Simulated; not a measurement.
**LaRh3B2**

Computed with an electronic-structure code (plane waves, PAW, 500 eV cutoff): r²SCAN, scalar-relativistic, no spin polarisation, 6×6×10 k-mesh, Gaussian smearing of 0.05 eV. The datasets are the program's generated set soft_2.

```yaml
crystal:
  lattice:
    - [5.47641, 0.00000, 0.00000]
    - [-2.73820, 4.74271, 0.00000]
    - [0.00000, 0.00000, 3.15142]
  atoms:
    - { symbol: La, position: [0.00000, 0.00000, 0.00000] }
    - { symbol: B, position: [0.33333, 0.66667, 0.00000] }
    - { symbol: B, position: [0.66667, 0.33333, 0.00000] }
    - { symbol: Rh, position: [0.50000, 0.00000, 0.50000] }
    - { symbol: Rh, position: [0.50000, 0.50000, 0.50000] }
    - { symbol: Rh, position: [0.00000, 0.50000, 0.50000] }
```

The chain of runs began from a cell as deposited in COD, expanded in volume.

The run above is the reference. The same cell was run again with other input settings; several of them aren't fit for production, so the rows show the settings' effect and aren't properties of the material.

| keys changed | outcome | ΔE (meV/atom) | P (GPa) | gap on the mesh (eV) | cell moment (μB) | largest force component (eV/Å) | SCF iterations | rough core-seconds | new warnings |
| --- | --- | --- | --- | --- | --- | --- | --- | --- | --- |
| none (reference) | converged | 0.0 | 0.0 | metal | – | 0.000 | – | – | – |
| hamiltonian.dispersion: "d4"; crystal.symmetry: {"detect": false}; scf.mixing.preconditioner: "resta" | converged | – | -2.2 | metal | – | 0.000 | 9 | 210 | – |
| basis.ecutwfc: 500 → "700 eV" | converged | -1.0 | 0.0 | metal | – | 0.000 | 8 | 50 | – |
| kpoints.mp_grid.grid: [6, 6, 10] → [4, 4, 7] | converged | 5.2 | 0.1 | metal | – | 0.000 | 8 | 10 | – |
| hamiltonian.dispersion: "d3bjatm"; crystal.symmetry: {"detect": false} | converged | – | -1.4 | metal | – | 0.000 | 9 | 150 | – |
| scf.initial_density.chi_scale: 0.0; scf.eigensolver.kind: "davidson" | converged | 0.0 | 0.0 | metal | – | 0.000 | 10 | 30 | – |
| scf.algorithm: "density_mixing"; scf.lower_state_search: "light" | converged | 0.0 | 0.0 | metal | – | 0.000 | 8 | 21 | – |

These changes also left energy (to 0.1 meV/atom), pressure, gap, moment and forces as in the reference: scf.eigensolver.kind: "davidson"; basis.precision: "f64"; basis.xc_grid: 1.

ΔE is the energy with the smearing extrapolated to zero. It is left out where the change alters the Hamiltonian or the spin treatment. The varied runs start from atomic densities (corrected by the program's trained start where that serves), with the default search for lower states unless a row changes it.

Question: What happens with these changes: scf.occupations.width: 0.05 → null; scf.occupations.method: "gaussian" → "tetrahedron_uncorrected"; kpoints.mp_grid.grid: [6, 6, 10] → [4, 4, 7]?

Answer: outcome converged, ΔE (meV/atom) 20.8, P (GPa) 0.3, gap on the mesh (eV) metal, largest force component (eV/Å) 0.000, SCF iterations 9, rough core-seconds 11, new warnings band table not solved further.

The pair part of a dispersion correction pulls inward (a three-body part mostly pushes out), and in metals and ionic crystals with large ions it often overbinds.

1 further run (cut off, refused for memory, with changed atoms or starts, or in doubt) is left out.

Of the reference: Scalar-relativistic only: spin–orbit splittings of the heavy atoms' levels are missing.

Hardware used for the timed runs behind this: 4 threads of Arm Neoverse V1. The hosts were shared with other jobs. The program was a development build.
